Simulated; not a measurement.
A plane-wave DFT run (scalar-relativistic PAW potentials unless the input names others): input and command.

```yaml
crystal:
  lattice:
    - [3.5037625392, 0.0, 0.0]
    - [-1.7518812696, 3.0343473677, 0.0]
    - [0.0, 0.0, 12.4407775519]
  atoms:
    - { symbol: Sc, position: [0.3333333333, 0.6666666667, 0.8931307487] }
    - { symbol: Sc, position: [0.6666666667, 0.3333333333, 0.3931307487] }
    - { symbol: Sc, position: [0.3333333333, 0.6666666667, 0.6068692513] }
    - { symbol: Sc, position: [0.6666666667, 0.3333333333, 0.1068692513] }
    - { symbol: S, position: [0.0, 0.0, 0.25] }
    - { symbol: S, position: [0.0, 0.0, 0.75] }
    - { symbol: O, position: [0.3333333333, 0.6666666667, 0.0655867591] }
    - { symbol: O, position: [0.6666666667, 0.3333333333, 0.5655867591] }
    - { symbol: O, position: [0.3333333333, 0.6666666667, 0.4344132409] }
    - { symbol: O, position: [0.6666666667, 0.3333333333, 0.9344132409] }
basis:
  ecutwfc: 420
kpoints:
  mp_grid: { grid: [12, 12, 4] }
hamiltonian:
  xc: pbesol
scf:
  occupations: { method: gaussian, width: 0.05 }
  max_iter: 3
output:
  forces: true
  eigenvalues: true
  stress: true
```

```bash
dft run input.yaml --threads 2 --pin off --max-ram 5120MiB --backend cpu --events-out ev --progress --plain --runs-dir out
```

Abridged log:
```
Basis set: ecut = 420 eV, 2555 PW (Γ), exchange–correlation on 48×48×180 points (8 copies of the dense FFT grid, shifted against one another)
Bands: 50, of which v1, the nominal top of the filled ones, is band 40 counted from 1 (39 counted from 0)
Symmetry: 24 space group operations
k-points: 57 of 576
SCF iter   1: F=—  HF=-12479.860540 eV  |F-HF|=—  |Δ(HF+E_count)|=         —  Δρ=1.30e-2  dr2=1.91e-1  ethr=1.77e-3  ⟨swp⟩=6.1  Hψ=25211  notcnv=0
SCF iter   2: F=—  HF=-12479.819325 eV  |F-HF|=—  |Δ(HF+E_count)|=   4.12e-2  Δρ=4.11e-3  dr2=2.02e-2  ethr=2.38e-4  ⟨swp⟩=5.0  Hψ=16254  notcnv=0
SCF iter   3: F=—  HF=-12479.815720 eV  |F-HF|=—  |Δ(HF+E_count)|=   3.61e-3  Δρ=1.72e-3  dr2=3.93e-3  ethr=2.53e-5  ⟨swp⟩=3.9  Hψ=15463  notcnv=0
```

What should be changed?

The fault is too few SCF iterations (scf.max_iter: not typed → 3, the first being the value of the sound run). Setting it back cures it. The log, from which this was withheld above, says: «Error: did not converge after 3 iterations: dr2 = 3.93e-3 (threshold 1.00e-7), under the density mixer `msr1`, which `scf.mixing.algorithm: auto` chose by the deck's other keys (type `scf.mixing.algorithm: msr1` to keep it); raise `scf.max_iter`, which need not help a stalled SCF, or adjust the mixing (`scf.mixing`) or, under a smearing, its width (`scf.occupations.width` …» The run stopped without converging. A reference run from the same start on usual settings converged with pressure 0.00 GPa, largest force 0.000 eV/Å, gap on the mesh 1.93 eV.

Time: 13 s on 2 threads of Arm Neoverse V1 (shared host), peak memory 0.55 GiB.